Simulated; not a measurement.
# K₂Pt: strain energy, fitted

K₂Pt, Fm-3m, a = 7.665 Å. The structure is a Materials Project entry; whether it is the stable form wasn't checked. The program: PBE, PAW, 420 eV, Γ-centred 6×6×4 mesh on 6 atoms, Gaussian smearing 0.02 eV; no spin polarisation. Series: uniaxial strain along a, with b, c and atoms relaxed; x is the strain in per cent. The axes a, b, c are those of the computed cell (5.420, 5.420, 7.665 Å), along [1 1 0], [-1 1 0], [0 0 1] of the cell named above. y is the free energy over the unstrained cell, V0 = 37.530 Å³/atom.

```
x (%) y (meV/atom)
 -6.0          7.85
 -4.0          3.49
 -2.0          0.88
  0.0          0.00
  2.0          0.78
  4.0             ?
  6.0          7.00
```

Q: Fit y = c2 x² + c3 x³ to the other rows, turn c2 into a modulus, and predict the missing energy.

A: Least squares on the rows shown. y = 0.2066 x² − 0.002012 x³. In eV per unit strain² c2 is 2.066; this is Young's modulus along the axis (E = ½ Y V0 ε²): 2 × 2.066 × 160.2 / (37.530) = 17.6 GPa. At x = 4.0 the fit asked for gives 3.18 meV/atom. The run gave 3.15 meV/atom, so the fit is 0.03 meV/atom too high, within the rms miss on the fitted rows (0.03 meV/atom).

Spin–orbit coupling is left out, which can shift energies with elements as heavy as these.

Run times: 14 of the runs behind this (inputs of 6 atoms) took 9.6 to 69 s of wall time each (median 46 s), on one thread (processor not recorded). For example: PBE single point, 9.6 s; PBE cell relaxation (6 runs), 62 to 69 s each. The times give a sense of scale, and aren't a controlled comparison. The program was a development build.
